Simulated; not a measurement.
# Gradients around a point defect in SiO2 with nitrogen replacing O

Defect: nitrogen replacing O, cell charge -1, 54 atoms; a supercell of SiO2 (quartz type, P3_121) built from an entry of the Crystallography Open Database (COD), with the ions relaxed around the defect (PBE).

```yaml
crystal:
  lattice:
    - [7.16250, 4.13527, 0.00000]
    - [-7.16250, 4.13527, 0.00000]
    - [0.00000, 0.00000, 10.60920]
  atoms:
    - { symbol: Si, position: [0.15345, 0.86067, 0.41550] }
    - { symbol: Si, position: [0.15278, 0.84638, 0.91766] }
    - { symbol: Si, position: [0.48612, 0.51314, 0.41378] }
    - { symbol: Si, position: [0.48451, 0.51510, 0.91671] }
    - { symbol: Si, position: [0.81745, 0.18108, 0.41613] }
    - { symbol: Si, position: [0.82002, 0.17836, 0.91709] }
    - { symbol: Si, position: [0.15516, 0.30467, 0.08367] }
    - { symbol: Si, position: [0.15343, 0.30231, 0.57903] }
    - { symbol: Si, position: [0.48569, 0.97364, 0.08663] }
    - { symbol: Si, position: [0.47856, 0.96600, 0.58128] }
    - { symbol: Si, position: [0.81848, 0.63701, 0.08435] }
    - { symbol: Si, position: [0.81505, 0.63016, 0.58131] }
    - { symbol: Si, position: [0.35987, 0.18263, 0.25576] }
    - { symbol: Si, position: [0.36260, 0.18020, 0.75026] }
    - { symbol: Si, position: [0.69640, 0.84900, 0.25127] }
    - { symbol: Si, position: [0.69596, 0.84681, 0.74784] }
    - { symbol: Si, position: [0.03190, 0.51834, 0.25253] }
    - { symbol: Si, position: [0.02970, 0.51189, 0.74954] }
    - { symbol: N, position: [0.22753, 0.07598, 0.37596] }
    - { symbol: O, position: [0.23190, 0.05690, 0.86692] }
    - { symbol: O, position: [0.57081, 0.72962, 0.37060] }
    - { symbol: O, position: [0.56534, 0.72583, 0.86544] }
    - { symbol: O, position: [0.89730, 0.39275, 0.36752] }
    - { symbol: O, position: [0.90049, 0.38995, 0.86765] }
    - { symbol: O, position: [0.24384, 0.18027, 0.12713] }
    - { symbol: O, position: [0.22758, 0.17127, 0.63759] }
    - { symbol: O, position: [0.56141, 0.83761, 0.13597] }
    - { symbol: O, position: [0.56247, 0.83810, 0.63352] }
    - { symbol: O, position: [0.89854, 0.50663, 0.13519] }
    - { symbol: O, position: [0.89086, 0.49794, 0.63702] }
    - { symbol: O, position: [0.27553, 0.83902, 0.03414] }
    - { symbol: O, position: [0.26760, 0.83083, 0.53492] }
    - { symbol: O, position: [0.60872, 0.50681, 0.03190] }
    - { symbol: O, position: [0.60246, 0.49739, 0.53301] }
    - { symbol: O, position: [0.94380, 0.16993, 0.03272] }
    - { symbol: O, position: [0.94038, 0.17176, 0.53227] }
    - { symbol: O, position: [0.50174, 0.40550, 0.29124] }
    - { symbol: O, position: [0.49441, 0.39091, 0.80148] }
    - { symbol: O, position: [0.82655, 0.06196, 0.29768] }
    - { symbol: O, position: [0.82949, 0.05705, 0.79959] }
    - { symbol: O, position: [0.16397, 0.72747, 0.30204] }
    - { symbol: O, position: [0.16075, 0.72274, 0.80122] }
    - { symbol: O, position: [0.49952, 0.11040, 0.19901] }
    - { symbol: O, position: [0.49322, 0.10063, 0.69871] }
    - { symbol: O, position: [0.82860, 0.77221, 0.19806] }
    - { symbol: O, position: [0.82488, 0.76464, 0.69737] }
    - { symbol: O, position: [0.15939, 0.43477, 0.19972] }
    - { symbol: O, position: [0.16092, 0.43421, 0.69680] }
    - { symbol: O, position: [0.27699, 0.44206, 0.46641] }
    - { symbol: O, position: [0.27375, 0.44020, 0.96603] }
    - { symbol: O, position: [0.60686, 0.09907, 0.46708] }
    - { symbol: O, position: [0.60882, 0.09825, 0.96670] }
    - { symbol: O, position: [0.93534, 0.75506, 0.46442] }
    - { symbol: O, position: [0.94118, 0.76687, 0.96665] }
```

Atom numbers follow the list; atoms alike are taken as one site, whose name carries the number of the first.

The defect sits at fractional position (0.2275, 0.0760, 0.3760).

Computed with an electronic-structure code: DFT, PBE, plane waves and PAW (field gradients read without the response of the frozen cores, which leaves them typically 4 to 6 % off), scalar-relativistic, 420 eV cutoff, Γ-centred 3×3×2 k-points, Fermi–Dirac smearing 0.01 eV, cell charge -1.

V_zz is the principal component of the electric field gradient with the largest magnitude, η = (V_xx − V_yy)/V_zz and C_Q = eQV_zz/h.

Moments used: Q(14N) = 20.44 mb; Q(17O) = -25.58 mb. A dash for C_Q marks nuclei without such a moment.

Question: What gradients do the nuclei at and around the defect feel?

Answer: The run is not spin-polarised.

```csv
site,atoms alike,distance (Å),V_zz (10²¹ V/m²),η,C_Q (MHz)
N,1,0.00,2.57,0.89,1.27
Si1,1,1.62,-5.58,0.08,–
Si13,1,1.62,-5.26,0.10,–
O37,1,2.68,8.17,0.42,-5.05
O53,1,2.71,8.86,0.32,-5.48
O25,1,2.76,8.59,0.44,-5.31
O41,1,2.77,9.01,0.32,-5.57
O32,1,2.78,8.45,0.40,-5.23
O43,1,2.83,8.96,0.41,-5.54
O26,1,2.89,9.39,0.31,-5.81
O49,1,3.00,9.19,0.46,-5.68
Si8,1,3.11,1.32,0.42,–
Si6,1,6.22,-0.57,0.91,–
O22,1,6.97,8.97,0.33,-5.55
```

The nearest sites are listed, then the nearest (where missing) and the farthest of each element: 14 of 54 sites, with |V_zz| up to 9.40 on the others.

In the pure host the sites of O and Si aren't cubic and carry a gradient already, which isn't given here, so their values aren't the defect's effect alone.

The impurity has 2 Si at 1.62 Å, angle 126°.

The defect repeats with the cell of 54 atoms, so it feels its images. Si6 and O22 lie about as near to a second image as to the first, so V_zz and η there (zeros too) aren't those beside a lone defect. A uniform background compensates the cell's charge. The cell keeps the host's lattice, and with the defect in it the PBE pressure is 6 GPa (in a charged cell this depends on the convention for the mean potential). Where η is near 1 the sign of V_zz means little.

The run behind this (54 atoms in its input) took 3.6 min on 4 threads of Intel Xeon Platinum 8259CL (Skylake/Cascade Lake), with a peak memory of 3.3 GiB. The command was `dft run input.yaml --threads 4 --pin off --max-ram 8192MiB --backend cpu --events-out ev --progress --plain --runs-dir out`. The machine was shared, so the time is rough. The program was a development build.
